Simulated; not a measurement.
# AlIr (Pm-3m): further runs

The runs below take AlIr through single point, band structure, with PBE.

Program: an electronic-structure code. These are calculated values, not measurements. Logs are shortened: lines on timing, memory, paths and dates and some standing lists are left out, and cuts for length are marked.

## 1. The crystal as given

The structure is cubic, space group Pm-3m (No. 221). Conventional cell: a = 2.995 Å, b = 2.995 Å, c = 2.995 Å, α = 90.00°, β = 90.00°, γ = 90.00°. Ir (site symmetry m-3m) has 8 Al at 2.59 Å as nearest neighbours. Around Al (site symmetry m-3m) lie 8 Ir at 2.59 Å.

The cell comes from a database or a generator and needn't be the stable form of this composition.

## 2. Single point, PBE, 12.62 Å³/atom (volume scaled by 0.94)

Contents of input.yaml:

```yaml
crystal:
  lattice:
    - [2.9334243328, 0.0, 0.0]
    - [0.0, 2.9334243328, 0.0]
    - [0.0, 0.0, 2.9334243328]
  atoms:
    - { symbol: Ir, position: [0.5, 0.5, 0.5] }
    - { symbol: Al, position: [0.0, 0.0, 0.0] }
kpoints:
  mp_grid: { grid: [9, 9, 9] }
scf:
  occupations: { method: fermi_dirac, width: 0.05 }
hamiltonian:
  xc: pbe
  pseudopotentials: { kind: all_electron, lapw: { basis_error: 0.0005 } }
output:
  forces: true
  stress: true
  eigenvalues: true
```

Potentials or basis: all-electron LAPW, scalar-relativistic.

The run is started by

```bash
$ dft run input.yaml --threads 1 --pin off --max-ram 3072MiB --backend cpu --events-out ev --progress --plain --runs-dir out
```

Standard output:

```text
Warning: RAYON_NUM_THREADS=1 ignored (pool sized by the plan → 1); use --threads N
LAPW: plane waves up to 8.607 Å⁻¹, error target 5.0e-4 eV per atom; small_component_spin mean_spin; Al in spheres of 1.140 Å, 11 of its electrons in bands, Dirac shells []; Ir in spheres of 1.400 Å, 41 of its electrons in bands, Dirac shells [] (how accurate: hamiltonian.pseudopotentials.lapw.basis_error, Limitations)
Engine: dft, x86_64-unknown-linux-gnu
Pseudopotentials: kind: all_electron
Pseudopotential: Ir, LAPW, valence charge 41, lapw/all_electron/scalar/gaussian/Ir, Koelling and Harmon's equation, gaussian nucleus
Pseudopotential: Al, LAPW, valence charge 11, lapw/all_electron/scalar/gaussian/Al, Koelling and Harmon's equation, gaussian nucleus
Functional definition: PBE
  parameter kappa = 0.804
  parameter beta = 0.06672455060314922
  exchange = pbe_x(kappa = kappa, mu = beta*pi^2/3)
  correlation = pbe_c(beta = beta)
Crystal: 2 atoms, lattice volume = 25.242 Å³
Basis set: ecut = 282.2746262880794 eV, 257 PW (Γ), exchange–correlation at level 2
Bands: 32, of which v1, the nominal top of the filled ones, is band 26 counted from 1 (25 counted from 0)
Symmetry: 48 space group operations
Space group: Pm-3m (ITA 221), of the structure as read, at distance tolerance 2.9e-5 Å
k-points: 35 of 729
Non-local potential: Ir, projectors of the file, none
Non-local potential: Al, projectors of the file, none
Initial density: superposition of atomic densities (chi_scale 0.1, normalization cell, long waves kept (reshape's long-wave potential 0.00 eV rms))
Initial wavefunctions: plane waves of lowest kinetic energy (no species holds an atomic orbital)
Functional: x = pbe(κ = 0.804, μ = 0.2195149727645171), c = pbe(β = 0.06672455060314922)
iter 1 solved again at ethr=2.72e-4 eV; its pass at ethr=1.00e-1 eV (dr2=1.42e-1 eV) is discarded
SCF iter   1: F=—  HF=-491635.327065 eV  |F-HF|=—  |Δ(HF+E_count)|=         —  Δρ=2.32e-2  dr2=1.42e-1  ethr=2.72e-4  ⟨swp⟩=2.9  Hψ=7223  notcnv=0
preconditioner: auto → Resta (q_TF=auto, 3.078 Å⁻¹)  ε∞=5.2  [insulator: Δε(μ)=0.150 eV  Ē_g=12.547 eV  σ=0.050 eV  W_gap=0.52  n_scr=18 (ndim 8)  ℏωp=25.6 eV  f_vac=0.000  D(μ)=0.28/eV (n_scr^D=0)  ε∞_Penn≈5.2]
SCF iter   2: F=—  HF=-491635.259502 eV  |F-HF|=—  |Δ(HF+E_count)|=   6.76e-2  Δρ=1.66e-2  dr2=1.01e-1  ethr=2.72e-4  ⟨swp⟩=2.0  Hψ=3347  notcnv=0
iter 3 solved again at ethr=1.19e-5 eV; its pass at ethr=1.93e-4 eV (dr2=6.19e-3 eV) is discarded
SCF iter   3: F=—  HF=-491635.237512 eV  |F-HF|=—  |Δ(HF+E_count)|=   2.20e-2  Δρ=6.50e-3  dr2=6.18e-3  ethr=1.19e-5  ⟨swp⟩=2.0  Hψ=5643  notcnv=0
SCF iter   4: F=—  HF=-491635.219756 eV  |F-HF|=—  |Δ(HF+E_count)|=   1.78e-2  Δρ=3.27e-3  dr2=3.95e-3  ethr=1.19e-5  ⟨swp⟩=2.0  Hψ=3187  notcnv=0
SCF iter   5: F=—  HF=-491635.219527 eV  |F-HF|=—  |Δ(HF+E_count)|=         —  Δρ=4.61e-4  dr2=4.77e-5  ethr=7.59e-6  ⟨swp⟩=2.0  Hψ=3185  notcnv=0
the basis was enlarged: its passes take 1.8 MiB over the memory plan, 1 of 1 planned eigensolver slots
SCF iter   6: F=—  HF=-491635.219483 eV  |F-HF|=—  |Δ(HF+E_count)|=   4.46e-5  Δρ=1.94e-4  dr2=9.87e-6  ethr=9.18e-8  ⟨swp⟩=2.0  Hψ=3185  notcnv=0
SCF iter   7: F=—  HF=-491635.219479 eV  |F-HF|=—  |Δ(HF+E_count)|=   4.08e-6  Δρ=8.23e-5  dr2=1.57e-6  ethr=1.90e-8  ⟨swp⟩=2.0  Hψ=3185  notcnv=0
SCF iter   8: F=-491635.219478 eV  HF=-491635.219478 eV  |F-HF|=1.06e-8  |Δ(HF+E_count)|=   9.01e-7  Δρ=2.32e-5  dr2=9.19e-8  ethr=3.02e-9  ⟨swp⟩=2.0  Hψ=3185  notcnv=0
SCF 1 converged in 8 iterations: F = -491635.219478 eV  dr2 = 9.19e-8
SCF converged after 8 iterations
Free energy (F): -491635.219478 eV
Harris-Foulkes:  -491635.219478 eV  (|F-HF|=1.06e-8)
Internal energy: -491635.216706 eV  (E = F + TS)
E sigma→0 (E₀):  -491635.218092 eV
Entropy (-TS):   -0.002772 eV (-1.386 meV/atom)
Fermi energy:    25.099680 eV
--- Per-component energies (eV) ---
  E_band       = -3493.088538
  E_kinetic    = 555458.411626
  E_xc         = -9987.245043
  E_electrostatic = -1037106.383289  (all electrons and nuclei)
  E_smearing   = -0.002772  (= −TS)
  E_closure    = 0.000000  (closes the sum)
  E_atoms      = -491620.526134  (free atoms, spherical and without spin; not in F)
  Σ components = -491635.219478   (vs F -491635.219478, Δ=0.00e0)
  Basis errors (estimates in eV, not in F): energy 1.3e-4 per atom: plane waves 1.1e-4 (5.9e-5 summed), levels above the bands 1.7e-82, relativity 1.7e-8, radial functions 1.6e-5, core shells 1.5e-7; eigenvalues (radial functions only) 1.3e-6; not estimated: angular momenta, meshes, grids; target (lapw.basis_error) 5.0e-4; muffin-tin radii Al 1.140 Å, Ir 1.400 Å
--- Forces (eV/Å), atoms counted from 1 ---
  atom   1  Ir    -0.00000000    -0.00000000    -0.00000000
  atom   2  Al     0.00000000     0.00000000     0.00000000
  max |Σ_I F_I| component: 1.45e-29 eV/Å
--- Stress (GPa, compression-positive) ---
       22.667756       0.000000       0.000000
        0.000000      22.667756       0.000000
        0.000000       0.000000      22.667756
  P = ⅓ Tr σ = 22.6678 GPa (226.678 kbar)
--- Band table (eV; the first three rows and the last of 35) ---
  k-point 0: bands = ["-260.4421", "-260.4421", "-260.3823", "-260.3823", "-260.3823", "-78.4687", "-67.7728", "-39.9279", "-39.9279", "-39.9279", "-32.1077", "-32.1077", "-32.1077", "-32.0757", "-32.0757", "-32.0757", "-32.0342", "-24.6341", "-24.6341", "-24.6341", "12.2610", "18.7543", "18.7543", "23.1964", "23.1964", "23.1964", "29.5019", "29.5019", "29.5019", "35.2503", "35.2503", "37.6847"]
  k-point 1: bands = ["-260.4421", "-260.4421", "-260.3823", "-260.3823", "-260.3823", "-78.4686", "-67.7719", "-39.9289", "-39.9278", "-39.9278", "-32.1080", "-32.1077", "-32.1077", "-32.0758", "-32.0756", "-32.0756", "-32.0342", "-24.6580", "-24.6323", "-24.6323", "12.5241", "18.8426", "18.8655", "22.8565", "22.8565", "23.2317", "28.4060", "30.0251", "30.0251", "34.5204", "35.8753", "38.6912"]
  k-point 2: bands = ["-260.4421", "-260.4421", "-260.3823", "-260.3823", "-260.3823", "-78.4684", "-67.7697", "-39.9315", "-39.9275", "-39.9275", "-32.1087", "-32.1075", "-32.1075", "-32.0758", "-32.0754", "-32.0754", "-32.0342", "-24.7182", "-24.6276", "-24.6276", "13.2771", "19.0265", "19.0786", "22.1490", "22.1490", "23.3228", "26.6518", "31.2729", "31.2729", "33.0428", "36.4388", "41.2400"]
  k-point 34: bands = ["-260.4421", "-260.4421", "-260.3823", "-260.3823", "-260.3823", "-78.4667", "-67.7509", "-39.9351", "-39.9351", "-39.9351", "-32.1093", "-32.1093", "-32.1093", "-32.0746", "-32.0746", "-32.0746", "-32.0348", "-24.7877", "-24.7875", "-24.7875", "17.7361", "17.9439", "17.9439", "24.4065", "24.4065", "25.8509", "26.7349", "27.6919", "27.6919", "32.7301", "33.3999", "33.3999"]
```

Wall time 5.8 s (1 thread of Intel Xeon 6975P-C (Granite Rapids), shared host); peak memory 0.36 GiB.

Results:

```
Free energy            : -491635.2195 eV
Pressure               : 22.7 GPa
Band gap on the k mesh : none (metal or under the smearing width)
```

## 3. Single point, PBE, 12.89 Å³/atom (volume scaled by 0.96)

input.yaml, as its differences from that of step 2:

```diff
@@ -2,5 +2,5 @@
   lattice:
-    - [2.9334243328, 0.0, 0.0]
-    - [0.0, 2.9334243328, 0.0]
-    - [0.0, 0.0, 2.9334243328]
+    - [2.9540829313, 0.0, 0.0]
+    - [0.0, 2.9540829313, 0.0]
+    - [0.0, 0.0, 2.9540829313]
   atoms:
```

Potentials or basis: all-electron LAPW, scalar-relativistic.

The run is started by

```bash
$ dft run input.yaml --threads 1 --pin off --max-ram 3072MiB --backend cpu --events-out ev --progress --plain --runs-dir out
```

It took 6.6 s on 1 thread of Intel Xeon 6975P-C (Granite Rapids), shared host; peak memory 0.37 GiB.

It converged, with:

```
Free energy            : -491635.2842 eV
Pressure               : 16.1 GPa
Band gap on the k mesh : none (metal or under the smearing width)
```

## 4. Single point, PBE, 13.16 Å³/atom (volume scaled by 0.98)

input.yaml, as its differences from that of step 3:

```diff
@@ -2,5 +2,5 @@
   lattice:
-    - [2.9540829313, 0.0, 0.0]
-    - [0.0, 2.9540829313, 0.0]
-    - [0.0, 0.0, 2.9540829313]
+    - [2.9744565609, 0.0, 0.0]
+    - [0.0, 2.9744565609, 0.0]
+    - [0.0, 0.0, 2.9744565609]
   atoms:
```

The run is started by

```bash
$ dft run input.yaml --threads 1 --pin off --max-ram 3072MiB --backend cpu --events-out ev --progress --plain --runs-dir out
```

It took 6.9 s on 1 thread of Intel Xeon 6975P-C (Granite Rapids), shared host; peak memory 0.37 GiB.

The run converged. Its results:

* Free energy: -491635.3280 eV
* Pressure: 10.2 GPa
* Band gap on the k mesh: none (metal or under the smearing width)

## 5. Single point, PBE, 13.43 Å³/atom

input.yaml, as its differences from that of step 4:

```diff
@@ -2,5 +2,5 @@
   lattice:
-    - [2.9744565609, 0.0, 0.0]
-    - [0.0, 2.9744565609, 0.0]
-    - [0.0, 0.0, 2.9744565609]
+    - [2.99455485, 0.0, 0.0]
+    - [0.0, 2.99455485, 0.0]
+    - [0.0, 0.0, 2.99455485]
   atoms:
```

The run is started by

```bash
$ dft run input.yaml --threads 1 --pin off --max-ram 3072MiB --backend cpu --events-out ev --progress --plain --runs-dir out
```

Run time: 6.2 s. Hardware: 1 thread of Intel Xeon 6975P-C (Granite Rapids), shared host; peak memory 0.37 GiB.

Results (log left out):

- Free energy: -491635.3530 eV
- Pressure: 4.9 GPa
- Band gap on the k mesh: none (metal or under the smearing width)

## 6. Single point, PBE, 13.70 Å³/atom (volume scaled by 1.02)

input.yaml, as its differences from that of step 5:

```diff
@@ -2,5 +2,5 @@
   lattice:
-    - [2.99455485, 0.0, 0.0]
-    - [0.0, 2.99455485, 0.0]
-    - [0.0, 0.0, 2.99455485]
+    - [3.014386917, 0.0, 0.0]
+    - [0.0, 3.014386917, 0.0]
+    - [0.0, 0.0, 3.014386917]
   atoms:
```

Potentials or basis: all-electron LAPW, scalar-relativistic.

The run is started by

```bash
$ dft run input.yaml --threads 1 --pin off --max-ram 3072MiB --backend cpu --events-out ev --progress --plain --runs-dir out
```

Run time: 6.1 s. Hardware: 1 thread of Intel Xeon 6975P-C (Granite Rapids), shared host; peak memory 0.37 GiB.

The run converged. Its results:

| Property | Result |
| --- | --- |
| Free energy | -491635.3612 eV |
| Pressure | 0.1 GPa |
| Band gap on the k mesh | none (metal or under the smearing width) |

## 7. Single point, PBE, 13.96 Å³/atom (volume scaled by 1.04)

input.yaml, as its differences from that of step 6:

```diff
@@ -2,5 +2,5 @@
   lattice:
-    - [3.014386917, 0.0, 0.0]
-    - [0.0, 3.014386917, 0.0]
-    - [0.0, 0.0, 3.014386917]
+    - [3.0339614065, 0.0, 0.0]
+    - [0.0, 3.0339614065, 0.0]
+    - [0.0, 0.0, 3.0339614065]
   atoms:
```

The run is started by

```bash
$ dft run input.yaml --threads 1 --pin off --max-ram 3072MiB --backend cpu --events-out ev --progress --plain --runs-dir out
```

Wall time 5.4 s (1 thread of Intel Xeon 6975P-C (Granite Rapids), shared host); peak memory 0.36 GiB.

Results (log left out):

```
Free energy            : -491635.3544 eV
Pressure               : -4.1 GPa
Band gap on the k mesh : none (metal or under the smearing width)
```

## 8. Single point, PBE, 14.23 Å³/atom (volume scaled by 1.06)

input.yaml, as its differences from that of step 7:

```diff
@@ -2,5 +2,5 @@
   lattice:
-    - [3.0339614065, 0.0, 0.0]
-    - [0.0, 3.0339614065, 0.0]
-    - [0.0, 0.0, 3.0339614065]
+    - [3.0532865225, 0.0, 0.0]
+    - [0.0, 3.0532865225, 0.0]
+    - [0.0, 0.0, 3.0532865225]
   atoms:
```

The run is started by

```bash
$ dft run input.yaml --threads 1 --pin off --max-ram 3072MiB --backend cpu --events-out ev --progress --plain --runs-dir out
```

It took 6.1 s on 1 thread of Intel Xeon 6975P-C (Granite Rapids), shared host; peak memory 0.36 GiB.

It converged, with:

```yaml
Free_energy: -491635.3341 eV
Pressure: -7.9 GPa
Band_gap_on_the_k_mesh: none (metal or under the smearing width)
```

## 9. Band structure, PBE

Contents of input.yaml:

```yaml
crystal:
  lattice:
    - [2.99455485, 0.0, 0.0]
    - [0.0, 2.99455485, 0.0]
    - [0.0, 0.0, 2.99455485]
  atoms:
    - { symbol: Ir, position: [0.5, 0.5, 0.5] }
    - { symbol: Al, position: [0.0, 0.0, 0.0] }
kpoints:
  mp_grid: { grid: [9, 9, 9] }
  band_path:
    path:
      - [0.0, 0.0, 0.0]
      - [0.0, 0.5, 0.0]
      - [0.5, 0.5, 0.0]
      - [0.0, 0.0, 0.0]
      - [0.5, 0.5, 0.5]
      - [0.0, 0.5, 0.0]
    npoints: 10
scf:
  occupations: { method: fermi_dirac, width: 0.05 }
hamiltonian:
  xc: pbe
  pseudopotentials: { kind: all_electron, lapw: { basis_error: 0.001 } }
output:
  forces: true
  stress: true
  eigenvalues: true
```

Potentials or basis: all-electron LAPW, scalar-relativistic.

The run is started by

```bash
$ dft run input.yaml --threads 1 --pin off --max-ram 3072MiB --backend cpu --events-out ev --progress --plain --runs-dir out
```

Wall time 13 s (1 thread of Arm Neoverse V1, shared host); peak memory 0.3 GiB.

Results (log left out):

```
Free energy             : -491635.3528 eV
Pressure                : 4.9 GPa
Band gap along the path : none (metal or under the smearing width)
```

Levels at the corners of the path, in eV from the Fermi level:
```
point  band 24  band 25  band 26  band 27  band 28  band 29
    Γ    -1.76    -1.76    -1.76     4.28     4.28     4.28
    X    -3.69    -3.69    -1.48     0.30     5.90     9.13
    M    -3.24    -3.21    -3.21    -0.20     2.30     5.16
    Γ    -1.76    -1.76    -1.76     4.28     4.28     4.28
    R    -0.09    -0.09     1.04     2.06     2.06     2.06
    X    -3.69    -3.69    -1.48     0.30     5.90     9.13
```

Caveat: spin-orbit coupling is left out, which moves the levels of the heavy elements.
